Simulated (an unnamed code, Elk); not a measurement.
# Where the states of Co lie

```cif
data_structure
_symmetry_space_group_name_H-M 'P 1'
_symmetry_Int_Tables_number 1
_cell_length_a 2.5190
_cell_length_b 2.5190
_cell_length_c 4.0910
_cell_angle_alpha 90.000
_cell_angle_beta 90.000
_cell_angle_gamma 120.000
_cell_volume 22.48
loop_
_atom_site_label
_atom_site_type_symbol
_atom_site_fract_x
_atom_site_fract_y
_atom_site_fract_z
_atom_site_occupancy
Co1 Co 0.33333 0.66667 0.25000 1
Co2 Co 0.66667 0.33333 0.75000 1
```

The runs use the primitive cell with vectors (2.519, 0.000, 0.000), (-1.260, 2.182, 0.000), (0.000, 0.000, 4.091) Å, to which the k mesh refers.

The geometry is COD entry 9011615, unchecked; take it as a test cell. It differs from other determinations.

Runs of this kind can end on a higher state of the open shell or of the magnetic order, so this needn't be the ground state of the method.

The calculation used DFT, TB-mBJ exchange potential with LDA correlation, all-electron APW+lo, Dirac cores, scalar-relativistic bands in Elk 11.2.3 with local patches.

Settings: a Γ-centred 15×15×8 k mesh, Fermi–Dirac smearing of 0.0544 eV, R·Kmax = 8 on the mean sphere radius, lmax = 10, spin-polarised from start moments Co1 up, Co2 up, ending with a cell moment of 3.30 μB; the unnamed code's LAPW agrees with Elk's plain run of this crystal in finding no gap and within 0.2 μB a magnetic atom in the moment (where the two part, Elk's levels and gaps are left out).

Question: Which of the resolved shells contributes most within 0.3 eV of the Fermi level?

Answer: Co d, with 86 % of all states there; Co p follows with 4 %.

Question: Where is the centre of the filled Co d states between -15 eV and the top of the filled states?

Answer: -2.50 eV from the Fermi level.

Question: Tabulate the density of states.

Answer: States per eV and cell, averaged over 0.6 eV, from -9.0 to 5.9 eV, with energies (bin centres) from the Fermi level; empty bins are left out. The partial columns, the largest 4 alone, are parts inside the muffin-tin spheres by angular momentum, or the part between the spheres (interstitial), summed over atoms of an element and both spins.
```json
{"E (eV)": "-8.8", "spin-up": "0.00", "spin-down": "0.04", "Co d": "0.00", "interstitial": "0.02", "Co p": "0.00", "Co s": "0.02"}
{"E (eV)": "-8.2", "spin-up": "0.00", "spin-down": "0.07", "Co d": "0.00", "interstitial": "0.03", "Co p": "0.00", "Co s": "0.03"}
{"E (eV)": "-7.6", "spin-up": "0.02", "spin-down": "0.09", "Co d": "0.00", "interstitial": "0.05", "Co p": "0.01", "Co s": "0.05"}
{"E (eV)": "-7.1", "spin-up": "0.06", "spin-down": "0.12", "Co d": "0.00", "interstitial": "0.09", "Co p": "0.01", "Co s": "0.07"}
{"E (eV)": "-6.5", "spin-up": "0.09", "spin-down": "0.15", "Co d": "0.01", "interstitial": "0.12", "Co p": "0.02", "Co s": "0.09"}
{"E (eV)": "-5.9", "spin-up": "0.14", "spin-down": "0.18", "Co d": "0.03", "interstitial": "0.15", "Co p": "0.03", "Co s": "0.11"}
{"E (eV)": "-5.3", "spin-up": "0.45", "spin-down": "0.23", "Co d": "0.24", "interstitial": "0.24", "Co p": "0.05", "Co s": "0.15"}
{"E (eV)": "-4.8", "spin-up": "1.94", "spin-down": "0.34", "Co d": "1.51", "interstitial": "0.49", "Co p": "0.08", "Co s": "0.20"}
{"E (eV)": "-4.2", "spin-up": "2.31", "spin-down": "0.64", "Co d": "2.16", "interstitial": "0.52", "Co p": "0.11", "Co s": "0.16"}
{"E (eV)": "-3.6", "spin-up": "2.50", "spin-down": "0.91", "Co d": "2.70", "interstitial": "0.50", "Co p": "0.11", "Co s": "0.10"}
{"E (eV)": "-3.0", "spin-up": "3.38", "spin-down": "1.26", "Co d": "3.93", "interstitial": "0.52", "Co p": "0.13", "Co s": "0.05"}
{"E (eV)": "-2.4", "spin-up": "2.72", "spin-down": "1.70", "Co d": "3.73", "interstitial": "0.49", "Co p": "0.16", "Co s": "0.03"}
{"E (eV)": "-1.9", "spin-up": "3.23", "spin-down": "1.18", "Co d": "4.01", "interstitial": "0.28", "Co p": "0.09", "Co s": "0.02"}
{"E (eV)": "-1.3", "spin-up": "1.18", "spin-down": "2.06", "Co d": "2.81", "interstitial": "0.30", "Co p": "0.10", "Co s": "0.03"}
{"E (eV)": "-0.7", "spin-up": "0.22", "spin-down": "2.48", "Co d": "2.25", "interstitial": "0.30", "Co p": "0.11", "Co s": "0.03"}
{"E (eV)": "-0.1", "spin-up": "0.21", "spin-down": "1.65", "Co d": "1.58", "interstitial": "0.18", "Co p": "0.07", "Co s": "0.03"}
{"E (eV)": "0.5", "spin-up": "0.22", "spin-down": "1.62", "Co d": "1.62", "interstitial": "0.13", "Co p": "0.05", "Co s": "0.03"}
{"E (eV)": "1.0", "spin-up": "0.25", "spin-down": "2.85", "Co d": "2.84", "interstitial": "0.15", "Co p": "0.07", "Co s": "0.04"}
{"E (eV)": "1.6", "spin-up": "0.25", "spin-down": "1.08", "Co d": "1.07", "interstitial": "0.14", "Co p": "0.09", "Co s": "0.04"}
{"E (eV)": "2.2", "spin-up": "0.23", "spin-down": "0.44", "Co d": "0.39", "interstitial": "0.14", "Co p": "0.10", "Co s": "0.04"}
{"E (eV)": "2.8", "spin-up": "0.22", "spin-down": "0.34", "Co d": "0.28", "interstitial": "0.14", "Co p": "0.11", "Co s": "0.03"}
{"E (eV)": "3.3", "spin-up": "0.22", "spin-down": "0.29", "Co d": "0.22", "interstitial": "0.15", "Co p": "0.11", "Co s": "0.03"}
{"E (eV)": "3.9", "spin-up": "0.23", "spin-down": "0.27", "Co d": "0.19", "interstitial": "0.15", "Co p": "0.12", "Co s": "0.03"}
{"E (eV)": "4.5", "spin-up": "0.21", "spin-down": "0.25", "Co d": "0.17", "interstitial": "0.15", "Co p": "0.12", "Co s": "0.03"}
{"E (eV)": "5.1", "spin-up": "0.17", "spin-down": "0.21", "Co d": "0.13", "interstitial": "0.13", "Co p": "0.10", "Co s": "0.02"}
{"E (eV)": "5.7", "spin-up": "0.17", "spin-down": "0.18", "Co d": "0.11", "interstitial": "0.12", "Co p": "0.10", "Co s": "0.03"}
```

Wall time of the runs with 2 atoms in the input: unnamed code, 1.7 min on one thread (processor not recorded). Some hosts were shared with other jobs. The unnamed code was a development build.
